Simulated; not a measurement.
A plane-wave DFT run (scalar-relativistic PAW potentials unless the input names others): input and command.

```yaml
crystal:
  lattice:
    - [2.7348697544, 0.0, 0.0]
    - [-1.3674348772, 2.3684666833, 0.0]
    - [0.0, 0.0, 9.4821566831]
  atoms:
    - { symbol: Pd, position: [0.0, 0.0, 0.0] }
    - { symbol: Pd, position: [0.3333333333, 0.6666666667, 0.25] }
    - { symbol: Pd, position: [0.0, 0.0, 0.5] }
    - { symbol: Pd, position: [0.6666666667, 0.3333333333, 0.75] }
basis:
  ecutwfc: 420
kpoints:
  mp_grid: { grid: [24, 23, 7] }
hamiltonian:
  xc: pbe
scf:
  occupations: { method: gaussian, width: 0.15 }
  max_iter: 100
output:
  forces: true
  eigenvalues: true
  stress: true
```

```bash
dft run input.yaml --threads 1 --pin off --max-ram 2560MiB --backend cpu --events-out ev --progress --plain --runs-dir out
```

Abridged log:
```
Warning: crystal.symmetry: narrowed to the stabiliser of the k-point mesh — unitary ops 24 → 4; excluded 20 operations that carry a point of the 24×23×7 mesh (shift [0, 0, 0]) off the mesh (the run samples exactly the mesh kpoints.mp_grid names, as under crystal.symmetry.detect: false, and its converged state has the mesh's symmetry, not the crystal's; ε∞, the Born charges and the force constants of a linear response (`dielectric:` by the response, `phonons.method: dfpt`) are averaged over those of the crystal's operations that the state keeps within a tolerance, where `mesh_tensors`, `unavera ...
Pseudopotentials: kind: paw
Pseudopotential: Pd, paw, valence charge 18, recommended cutoff 420 eV (normal)
Functional definition: PBE
Crystal: 4 atoms, lattice volume = 61.420 Å³
Basis set: ecut = 420 eV, 1201 PW (Γ), exchange–correlation on 40×40×128 points (8 copies of the dense FFT grid, shifted against one another)
Bands: 44, of which v1, the nominal top of the filled ones, is band 36 counted from 1 (35 counted from 0)
Symmetry: 4 space group operations
k-points: 1108 of 3864
Initial density: superposition of atomic densities (neutral atoms: chi_scale 0, normalization atom), corrected by the library's trained network
Initial wavefunctions: pseudopotential atomic-orbital guess
Functional: x = pbe(κ = 0.804, μ = 0.21951497), c = pbe(β = 0.06672455)
SCF iter   1: F=—  HF=-27891.347492 eV  |F-HF|=—  |Δ(HF+E_count)|=         —  Δρ=5.94e-3  dr2=1.24e-2  ethr=1.77e-3  ⟨swp⟩=5.5  Hψ=180206  notcnv=0  defer=361
SCF iter   2: F=—  HF=-27891.347406 eV  |F-HF|=—  |Δ(HF+E_count)|=   8.60e-5  Δρ=2.65e-3  dr2=2.54e-3  ethr=1.72e-5  ⟨swp⟩=1.3  Hψ=60660  notcnv=0  defer=362
SCF iter   3: F=—  HF=-27891.347599 eV  |F-HF|=—  |Δ(HF+E_count)|=   1.93e-4  Δρ=4.93e-4  dr2=1.72e-4  ethr=3.53e-6  ⟨swp⟩=1.5  Hψ=54574  notcnv=0  defer=362
SCF iter   4: F=—  HF=-27891.347611 eV  |F-HF|=—  |Δ(HF+E_count)|=   1.18e-5  Δρ=1.10e-4  dr2=6.95e-6  ethr=2.39e-7  ⟨swp⟩=1.0  Hψ=45951  notcnv=0  defer=362
SCF iter   5: F=—  HF=-27891.347554 eV  |F-HF|=—  |Δ(HF+E_count)|=   5.71e-5  Δρ=3.71e-5  dr2=2.29e-6  ethr=9.65e-9  ⟨swp⟩=2.2  Hψ=69916  notcnv=0  defer=362
SCF iter   6: F=-27891.347554 eV  HF=-27891.347554 eV  |F-HF|=2.60e-8  |Δ(HF+E_count)|=   1.05e-7  Δρ=1.01e-5  dr2=5.79e-8  ethr=1.39e-10  ⟨swp⟩=6.8  Hψ=192371  notcnv=0
SCF 1 converged in 6 iterations: F = -27891.347554 eV  dr2 = 5.79e-8
SCF converged after 6 iterations
Free energy (F): -27891.347554 eV
Harris-Foulkes:  -27891.347554 eV  (|F-HF|=2.60e-8)
Internal energy: -27891.245609 eV  (E = F + TS)
E sigma→0 (E₀):  -27891.296582 eV
Entropy (-TS):   -0.101945 eV (-25.486 meV/atom)
Fermi energy:    18.785876 eV
--- Forces (eV/Å), atoms counted from 1 ---
  atom   1  Pd     0.00000000     0.00000000     0.00000000
  atom   2  Pd    -0.00021830    -0.00038192     0.00000000
  atom   3  Pd     0.00000000     0.00000000     0.00000000
  atom   4  Pd     0.00021830     0.00038192     0.00000000
--- Stress (GPa, compression-positive) ---
        3.022565      -0.011611       0.000000
       -0.011611       3.063913       0.000000
        0.000000       0.000000      -4.222046
  P = ⅓ Tr σ = 0.6215 GPa (6.215 kbar)
```

One setting here is unusual or wrong in general: a mesh that breaks the symmetry (kpoints.mp_grid.grid: [24, 24, 6] → [24, 23, 7]). For this cell it did little harm to the result: the run converged in 6 SCF iterations (reference: 6) with an energy at zero smearing 0.18 meV/atom above the reference's, pressure 0.62 GPa, largest force 0.000 eV/Å, no gap on the mesh. The program drops the symmetry operations that the mesh breaks, which leaves more k-points to solve, 1108 here. A reference run from the same start on usual settings converged with pressure 0.62 GPa, largest force 0.000 eV/Å, no gap on the mesh.

The run took 89 s on 1 thread of Arm Neoverse V2 (shared host), peak memory 1.8 GiB.